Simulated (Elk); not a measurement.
FeSb (P63/mmc): Fourier components of the computed spin density

```xyz
4
Lattice="4.0600 0.0000 0.0000 -2.0300 3.5161 0.0000 0.0000 0.0000 5.1300" Properties=species:S:1:pos:R:3 pbc="T T T"
Fe    0.0000    0.0000    0.0000
Fe    0.0000    0.0000    2.5650
Sb    0.0000    2.3440    1.2825
Sb    2.0300    1.1720    3.8475
```

The geometry is a structure as deposited in COD (the entry's cell lengths or inner coordinates differ somewhat from later room-temperature determinations), held fixed and not relaxed.

Settings: LDA, 7×7×5 k mesh, Fermi–Dirac smearing of 0.1 eV. Elk is version 11.2.3 with local patches, all-electron APW+lo. Site moments are integrated in spheres about the atoms. Seed fields start moments on Fe1↑, Fe2↑.

Site moments (μB): Fe1 1.49, Fe2 1.49, Sb3 -0.06, Sb4 -0.06. Cell moment 2.82 μB.

F_M is the Fourier component of the spin density over the cell (no orbital part, no thermal factor), F_c that of the electron density; indices refer to the reciprocal vectors of the cell shown.

```
  h k l  equivalent reflections  sin θ/λ (1/Å)  size of F_M (μB/cell)  size of F_c (e/cell)
  0 0 0                       1          0.000                  2.817                154.00
  0 0 1                       2          0.097                  0.000                  0.00
 0 -1 0                       6          0.142                  2.570                  0.18
  1 0 1                      12          0.172                  0.031                 73.88
 0 0 -2                       2          0.195                  2.238                 42.02
-1 0 -2                      12          0.241                  1.827                 75.59
 2 -1 0                       6          0.246                  1.769                113.15
1 -2 -1                      12          0.265                  0.000                  0.00
 0 -2 0                       6          0.284                  1.484                  2.12
 0 0 -3                       2          0.292                  0.000                  0.00
  2 0 1                      12          0.301                  0.025                 61.21
 -1 2 2                      12          0.314                  1.302                 37.09
 -1 0 3                      12          0.325                  0.010                 59.22
 0 -2 2                      12          0.345                  1.143                 63.91
 -3 2 0                      12          0.376                  0.950                  2.92
-1 -1 3                      12          0.382                  0.000                  0.00
-2 3 -1                      24          0.389                  0.007                 54.12
 0 0 -4                       2          0.390                  0.700                 90.66
```

Elk makes no search for lower states. Spin–orbit coupling is left out although heavy atoms are present. These are results for the start and cell typed. The real compound can order otherwise, in a larger cell, or not at all, since semilocal functionals at zero temperature often overstate magnetism.

Timing: the Elk run behind this (4 atoms in its input) took 2.2 min (wall time) on 2 threads of Arm Neoverse N1. Launch command: `OMP_NUM_THREADS=2 elk`. The host was shared with other jobs.
